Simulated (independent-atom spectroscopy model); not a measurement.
Microprobe k-ratios of Sb₃Rh

Material: Sb₃Rh, density 7.904 g/cm³ (from a cell in the Crystallography Open Database). Simulated microprobe data: single-scattering Monte Carlo (8000 tracks, Dirac elastic cross sections, Joy-Luo stopping), k-ratios against notional pure-element standards, absorption on the way out, no fluorescence or Coster-Kronig feeding. H to Be give no line.

Beam 20 keV at normal incidence, take-off angle 40°.

```tsv
line	mass share (%)	k-ratio	k / mass fraction	escaping fraction	mean depth (nm)
Sb Lα	78.0	0.711	0.91	0.78	330
Rh Lα	22.0	0.211	0.96	0.73	350
```

Run: 0.80 s of CPU time on 1 thread of Intel(R) Xeon(R) Processor @ 2.60GHz (shared host), peak memory 0.87 GiB. The time includes the standards where they had not yet been cached.
